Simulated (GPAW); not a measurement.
Runs of GPAW 26.7.0 on SnS2 (Berndtite-2T). It takes space group P-3m1 (No. 164, trigonal). The conventional cell has a = 3.639 Å, b = 3.639 Å, c = 5.868 Å, α = 90.00°, β = 90.00°, γ = 120.00°. Around Sn (site symmetry -3m) lie 6 S at 2.56 Å. S (site symmetry 3m) has 3 Sn at 2.56 Å as nearest neighbours. 

```tsv
task	level	potentials or basis	spin	cell	k mesh	cutoff (eV)	maxiter	band path	band points	optimizer	fmax	grid spacing	other keys	gap on the mesh (eV)	pressure (GPa)	largest force (eV/Å)
band structure	PBE	GPAW PAW data sets (gpaw-data 1.2.1), lcao:dzp	off	as given	6 × 6 × 3	-	150	GMKGALHA,LM,KH	60	-	-	0.2 Å	-	(a)	-	0.52
relaxation of cell and atoms	PW91	PAW data sets generated in the run's folder for this functional, pw	off	relaxed to 2 GPa	6 × 6 × 3	600	150	-	-	BFGS	0.02 eV/Å	-	-	1.34	1.9	0.01
relaxation of cell and atoms	BLYP+D4	PAW data sets generated in the run's folder for this functional, pw	off	relaxed	6 × 6 × 3	600	150	-	-	FIRE	0.01 eV/Å	-	-	1.04	0.0	-
band structure	C09-vdW	GPAW PAW data sets (gpaw-data 1.2.1), pw	SOC, no magnetisation	as given	6 × 6 × 3	600	150	GMKGALHA,LM,KH	60	-	-	-	-	1.36	-	0.30
single point	PBE	GPAW PAW data sets (gpaw-data 1.2.1), pw	off	as given	6 × 6 × 3	500	80	-	-	-	-	-	several, not listed	1.44	3.8	0.20
single point	PBE	GPAW PAW data sets (gpaw-data 1.2.1), pw	off	as given	11 × 11 × 6	600	75	-	-	-	-	-	several, not listed	1.40	(b)	0.22
band structure	PBE	GPAW PAW data sets (gpaw-data 1.2.1), newer versions, pw	off	as given	6 × 6 × 3	600	150	GMKGALHA,LM,KH	60	-	-	-	-	1.44	(c)	0.20
```

Alike in all rows: smearing fermi-dirac 0.05 eV.

Question: Fill in the values left out.

Answer: (a) 1.39; (b) 4.0; (c) 4.1.

Caveats: spin-orbit coupling is left out, which moves the levels of the heavy elements (some runs); this functional lacks dispersion, which binds the layers, so the pressure and a relaxed spacing across them are unreliable (some runs); an odd mesh through Γ misses points on the zone boundary, where band edges often lie (some runs); the real-space grid changes only in steps as the cell moves (some runs); the real-space grid adds noise to forces (some runs); the basis of atomic orbitals isn't converged, which shifts pressures, moduli and gaps (some runs); spin-orbit coupling was added after a scalar SCF, so levels and gaps hold it while energy, forces, pressure and moments don't (some runs).

A k mesh can miss the band edges, and rows without SOC leave out spin-orbit coupling on Sn.

Wall-clock times with 3 atoms in the input: PBE single point (2 runs), 10 to 31 s each; PBE band structure (2 runs), 25 to 33 s each; C09-vdW band structure, 50 s; PW91 cell relaxation, 83 s; BLYP+D4 cell relaxation, 5.6 min. They ran on one thread of various AMD EPYC, Arm Neoverse and Intel Xeon processors. This isn't a like-for-like benchmark. The hosts were shared with other jobs.
